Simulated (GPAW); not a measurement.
Set up this calculation in GPAW 26.7.0, as an ASE script.

```
Task                : relaxation of cell and atoms
Functional          : PBEsol
Potentials or basis : PAW data sets generated in the run's folder for this functional
Cutoff              : 600 eV
Basis               : pw
k mesh              : 6 × 6 × 6
Occupations         : fermi-dirac, width 0.05 eV
Spin                : no spin polarisation
Maxiter             : 150
Optimizer           : BFGS
Fmax                : 0.02 eV/Å
Max steps           : 60
Convergence         : density=1e-05 forces=0.0001
```

Ta3W:

```
W Ta
1.0
     0.00000    3.26717    3.26717
     3.26717    0.00000    3.26717
     3.26717    3.26717    0.00000
W Ta
1 3
Direct
  0.00000 0.00000 0.00000
  0.50000 0.50000 0.50000
  0.75000 0.75000 0.75000
  0.25000 0.25000 0.25000
```

The cell comes from a database or a generator and needn't be the stable form of this composition.

These files were run (other wordings do the same):

run.py

```python
from ase import Atoms
from ase.filters import FrechetCellFilter
from ase.io import write
from ase.optimize import BFGS
from gpaw import GPAW, PW, setup_paths

setup_paths.insert(0, '.')

atoms = Atoms(['W', 'Ta', 'Ta', 'Ta'],
              cell=[[0.0, 3.2671732, 3.2671732],
                    [3.2671732, 0.0, 3.2671732],
                    [3.2671732, 3.2671732, 0.0]],
              scaled_positions=[[0.0, 0.0, 0.0],
                                [0.5, 0.5, 0.5],
                                [0.75, 0.75, 0.75],
                                [0.25, 0.25, 0.25]],
              pbc=True)

calc = GPAW(mode=PW(600),
            xc='PBEsol',
            kpts={'size': (6, 6, 6), 'gamma': True},
            occupations={'name': 'fermi-dirac', 'width': 0.05},
            nbands=48,
            convergence={'density': 1e-05, 'forces': 0.0001},
            maxiter=150,
            txt='gpaw.txt')
atoms.calc = calc
opt = BFGS(FrechetCellFilter(atoms), trajectory='relax.traj', logfile='-')
done = opt.run(fmax=0.02, steps=60)
calc.write('gs.gpw')
write('result.traj', atoms)
print('Converged:', done)
print('Cell:', atoms.cell.cellpar().round(4))
print('Volume:', round(atoms.get_volume(), 4))
print(atoms.get_scaled_positions().round(5))
```

Potentials or basis: PAW data sets generated in the run's folder for this functional, pw.

Launch:

```bash
$ gpaw-setup -f PBEsol Ta W
$ OMP_NUM_THREADS=1 python run.py
```

It gave:

```yaml
Relaxed_volume: 17.08 Å³/atom
Relaxed_cell: a = 4.589 Å, b = 4.589 Å, c = 4.589 Å, α = 60.00°, β = 60.00°, γ = 60.00°
Space_group_after_relaxing_to_0.05_Å: Fm-3m (No. 225)
Energy_gained_by_relaxing: 5.0 meV/atom
Ionic_steps: 3
Pressure_after_relaxing: 0.1 GPa
Band_gap_on_the_k_mesh: none (metal or under the smearing width)
```

Caveat: the real-space grid changes only in steps as the cell moves.

It took 100 s on 1 thread of Arm Neoverse V2 (shared host), peak memory 0.24 GiB.
